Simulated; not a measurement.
Crystal: CrB2.

```
Cr B
1.0
     2.97000    0.00000    0.00000
    -1.48500    2.57210    0.00000
     0.00000    0.00000    3.07000
Cr B
1 2
Direct
  0.00000 0.00000 0.00000
  0.66667 0.33333 0.50000
  0.33333 0.66667 0.50000
```

Base run:

| Quantity | Value |
| --- | --- |
| Program | unnamed code |
| Functional | PBEsol |
| Potentials or basis | built-in PAW |
| Cutoff | 420 eV (not typed: the program's choice for these potentials) |
| k mesh | 10 × 10 × 9 |
| Occupations | fermi-dirac, width 0.05 eV |
| Spin | collinear spin, ferromagnetic start |
| Starting moments | [3.0, 0.0, 0.0] μB |

Its results: band gap on the k mesh none (metal or under the smearing width); pressure -11.3 GPa; net moment 1.15 μB per cell; site moments Cr +1.08; B -0.01 μB.

**Question.** The run is repeated on the same cell with these changes: hubbard terms from none to Cr d U = 6 eV; hubbard projectors from none to ortho-atomic (the default). What comes out?

**Answer.** Band gap on the k mesh none (metal or under the smearing width); pressure 25.2 GPa; net moment 2.99 μB per cell; site moments Cr +2.98; B -0.11 μB.

Caveats: a cell with one magnetic atom can't hold antiferromagnetic order, which such compounds often take; the PAW data sets come from PBE, with cores solved anew for the run's functional, which leaves a small shift of forces and pressure; the magnetic or orbital state may not be the lowest (some runs); the U is typed as a test and isn't derived for this compound (some runs).

Timing: of two timed runs behind this (inputs of 3 atoms), the shorter took 6.1 s of wall time and the longer 46 s, on 2 threads of Arm Neoverse V2. Launch command: `dft run input.yaml --threads 2 --pin off --max-ram 5632MiB --backend cpu --events-out ev --progress --plain --runs-dir out`. The hosts were shared, so the times are rough. The program was a development build.
